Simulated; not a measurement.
Input and command of a calculation (plane waves; scalar-relativistic PAW potentials unless the input names others):

```yaml
crystal:
  lattice:
    - [1.9748020274, 1.1401524821, 6.4567980877]
    - [-1.9748020274, 1.1401524821, 6.4567980877]
    - [0.0, -2.2803049643, 6.4567980877]
  atoms:
    - { symbol: Zn, position: [0.0038706665, 0.0038706665, 0.0038706665] }
    - { symbol: Zn, position: [0.4963203559, 0.4963203559, 0.4963203559] }
    - { symbol: Se, position: [0.6244455591, 0.6244455591, 0.6244455591] }
    - { symbol: S, position: [0.1253624185, 0.1253624185, 0.1253624185] }
basis:
  ecutwfc: 420
  ecutrho_ratio: 2
kpoints:
  mp_grid: { grid: [12, 12, 12] }
hamiltonian:
  xc: pbe
scf:
  occupations: { method: gaussian, width: 0.02 }
  max_iter: 80
output:
  forces: true
  eigenvalues: true
  stress: true
```

```bash
dft run input.yaml --threads 1 --pin off --max-ram 2560MiB --backend cpu --events-out ev --progress --plain --runs-dir out
```

Abridged log:
```
Pseudopotentials: kind: paw
Pseudopotential: Zn, paw, valence charge 12, recommended cutoff 420 eV (normal)
Pseudopotential: Se, paw, valence charge 16, recommended cutoff 420 eV (normal)
Pseudopotential: S, paw, valence charge 6, recommended cutoff 420 eV (normal)
Functional definition: PBE
Crystal: 4 atoms, lattice volume = 87.228 Å³
Basis set: ecut = 420 eV, 1731 PW (Γ), FFT grids on a1−a3, a2−a3, a3, exchange–correlation on 48×48×80 points (8 copies of the dense FFT grid, shifted against one another)
Bands: 28, of which v1, the nominal top of the filled ones, is band 23 counted from 1 (22 counted from 0)
Symmetry: 6 space group operations
Space group: R3m (ITA 160), of the structure as read, at distance tolerance 4.4e-5 Å
k-points: 189 of 1728 (time reversal used)
Initial density: superposition of atomic densities (neutral atoms: chi_scale 0, normalization atom), corrected by the library's trained network
Initial wavefunctions: pseudopotential atomic-orbital guess
Functional: x = pbe(κ = 0.804, μ = 0.21951497), c = pbe(β = 0.06672455)
SCF iter   1: F=—  HF=-13012.252285 eV  |F-HF|=—  |Δ(HF+E_count)|=         —  Δρ=7.37e-4  dr2=8.18e-4  ethr=1.77e-3  ⟨swp⟩=6.1  Hψ=25332  notcnv=0
SCF iter   2: F=—  HF=-13012.252118 eV  |F-HF|=—  |Δ(HF+E_count)|=   1.67e-4  Δρ=4.87e-4  dr2=3.12e-4  ethr=1.78e-6  ⟨swp⟩=2.0  Hψ=11188  notcnv=0  defer=7
SCF iter   3: F=—  HF=-13012.252176 eV  |F-HF|=—  |Δ(HF+E_count)|=   5.85e-5  Δρ=3.79e-4  dr2=6.30e-5  ethr=6.78e-7  ⟨swp⟩=2.0  Hψ=9450  notcnv=0
automatic band count: iteration 3 solves 27 bands in place of 28: the levels show a gap, and the empty bands left out lie too high to hold charge; the band table lists the bands solved (type scf.n_extra_bands for more)
SCF iter   4: F=—  HF=-13012.252122 eV  |F-HF|=—  |Δ(HF+E_count)|=   5.44e-5  Δρ=1.06e-4  dr2=1.02e-5  ethr=1.37e-7  ⟨swp⟩=2.0  Hψ=9450  notcnv=0
SCF iter   5: F=—  HF=-13012.252111 eV  |F-HF|=—  |Δ(HF+E_count)|=   1.13e-5  Δρ=5.50e-5  dr2=3.14e-6  ethr=2.21e-8  ⟨swp⟩=2.0  Hψ=9450  notcnv=0
SCF iter   6: F=—  HF=-13012.252112 eV  |F-HF|=—  |Δ(HF+E_count)|=   1.23e-6  Δρ=2.04e-5  dr2=7.72e-7  ethr=6.84e-9  ⟨swp⟩=2.0  Hψ=9450  notcnv=0
SCF iter   7: F=-13012.252113 eV  HF=-13012.252113 eV  |F-HF|=1.15e-7  |Δ(HF+E_count)|=   7.75e-7  Δρ=6.70e-6  dr2=6.21e-8  ethr=2.17e-10  ⟨swp⟩=3.0  Hψ=22797  notcnv=0
SCF 1 converged in 7 iterations: F = -13012.252113 eV  dr2 = 6.21e-8
SCF converged after 7 iterations
Free energy (F): -13012.252113 eV
Harris-Foulkes:  -13012.252113 eV  (|F-HF|=1.15e-7)
Internal energy: -13012.252113 eV  (E = F + TS)
E sigma→0 (E₀):  -13012.252113 eV
Fermi energy:    6.806803 eV
--- Forces (eV/Å), atoms counted from 1 ---
  atom   1  Zn     0.00000000     0.00000000     0.00454166
  atom   2  Zn     0.00000000     0.00000000     0.00027549
  atom   3  Se     0.00000000     0.00000000    -0.00599011
  atom   4  S      0.00000000     0.00000000     0.00119437
--- Stress (GPa, compression-positive) ---
        0.407648       0.000000       0.000000
        0.000000       0.407648       0.000000
        0.000000       0.000000       0.433379
  P = ⅓ Tr σ = 0.4162 GPa (4.162 kbar)
```

Problem. Find the fault.

Solution. The fault is a density cutoff too low for products of the waves, which reach up to 4 times the waves' cutoff (basis.ecutrho_ratio: not typed → 2, the first being the value of the sound run). Setting it back cures it. The log, from which this was withheld above, says: «Warning: basis.ecutrho_ratio = 2 (ecutrho = 840 eV) is below the records' recommended 1680 eV» «settings of this run that can trade accuracy for cost: basis.ecutrho_ratio < 4. Do not mix this run's numbers with those of runs without the same settings; the input reference describes each key» The run converged all the same, with an energy at zero smearing 7.81 meV/atom below the reference's, pressure 0.42 GPa, largest force 0.006 eV/Å, gap on the mesh 1.35 eV, so convergence alone doesn't show that an input is right. A reference run on usual settings, whose relaxation ended at this geometry, converged, and the end of its own relaxation has pressure 0.04 GPa, largest force 0.007 eV/Å, gap on the mesh 1.35 eV.

Time: 33 s on 1 thread of Arm Neoverse V2, on a shared host, peak memory 0.57 GiB.